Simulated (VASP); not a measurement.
# BaLiF3 under changes of volume

One of the cells (11.883 Å³/atom); the others are scaled copies at fixed shape and fractional positions:

```
Ba F Li
1.0
     3.90212    0.00000    0.00000
     0.00000    3.90212    0.00000
     0.00000    0.00000    3.90212
Ba F Li
1 3 1
Direct
  0.00000 0.00000 0.00000
  0.50000 0.00000 0.50000
  0.50000 0.50000 0.00000
  0.00000 0.50000 0.50000
  0.50000 0.50000 0.50000
```

The cell comes from a database or a generator and needn't be the stable form of this composition.

- Program: VASP 6.6.1
- Functional: LDA
- Potentials or basis: VASP PAW LDA potentials, release 64 (Ba_sv, F, Li_sv)
- Cutoff: 520 eV
- k mesh: 6 × 6 × 6
- Occupations: gaussian, width 0.02 eV
- Spin: no spin polarisation

```csv
volume (Å³/atom),energy over the lowest point (meV/atom),gap on the mesh (eV)
11.408,7.89,6.60
11.645,2.36,6.58
11.883,0.00,6.56
12.121,?,?
12.358,3.50,6.51
```

Task: What does the run at 12.121 Å³/atom give?

Result: Energy over the lowest point 0.53 meV/atom; gap on the mesh 6.53 eV.

Worked out: A Birch-Murnaghan fit of order 2 (a polynomial in V^(-2/3)) to the other rows has its minimum at 11.96 Å³/atom with B0 = V·E''(V) = 93 GPa. It gives 0.46 meV/atom at 12.121 Å³/atom, against the run's 0.53. A straight line through the other rows of the gap, of slope -1.13 eV per unit of ln V (its deformation potential), gives 6.53 eV, against the run's 6.53.

Energies are extrapolated to zero smearing.

Caveats: the cutoff is under 1.25 times the usual one of these potentials, so pressure, stress and relaxed cells hold a basis-set (Pulay) error; spin-orbit coupling is left out, which moves the levels of the heavy elements.

A mesh can miss the band edges.

Run times: 5 timed runs behind this (LDA equation of state; inputs of 5 atoms) took 9.7 to 11 s of wall time each (median 10 s), on 2 MPI ranks of Intel Xeon Platinum 8488C (Sapphire Rapids). Launch command: `mpirun -np 2 vasp_std > vasp.out`. The hosts were shared with other jobs.
